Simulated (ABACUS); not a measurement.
A run of ABACUS 3.10.1:

INPUT

```
INPUT_PARAMETERS
suffix              LiB
calculation         scf
basis_type          pw
pseudo_dir          ./
symmetry            1
dft_functional      pbe
ecutwfc             76
pseudo_rcut         10
nspin               1
nbands              10
ks_solver           dav
smearing_method     fd
smearing_sigma      0.00367493
scf_thr             1e-08
scf_nmax            100
mixing_type         broyden
mixing_beta         0.7
cal_force           1
cal_stress          1
kpar                4
```

Contents of STRU:

```
ATOMIC_SPECIES
B 10.8100 B.upf
Li 6.9400 Li.upf

LATTICE_CONSTANT
1.8897261246

LATTICE_VECTORS
4.0097038260 0.0000000000 0.0000000000
-2.0048519130 3.4725053749 0.0000000000
0.0000000000 0.0000000000 3.0953802200

ATOMIC_POSITIONS
Direct

B
0.0
2
0.0044010000 0.0085300000 0.7554390000 1 1 1
-0.0069570000 -0.0119050000 0.2442180000 1 1 1

Li
0.0
2
0.6556280000 0.3350620000 0.7501300000 1 1 1
0.3324800000 0.6616680000 0.2472470000 1 1 1
```

File KPT:

```
K_POINTS
0
Gamma
8 8 9 0 0 0
```

Potentials or basis: PseudoDojo NC SR 0.4.1 PBE standard, plane waves.

Launch:

```console
$ OMP_NUM_THREADS=1 mpirun -np 4 abacus > log
```

Hardware: 4 MPI ranks on Intel(R) Xeon(R) Platinum 8559C (Emerald Rapids), on a shared host.

Estimate the wall time of this run.

Wall time 28 s on 4 MPI ranks on Intel(R) Xeon(R) Platinum 8559C (Emerald Rapids), on a shared host, peak memory 0.48 GiB a rank. Counts: scf iterations 7, k points 290, bands 10, ranks 4.
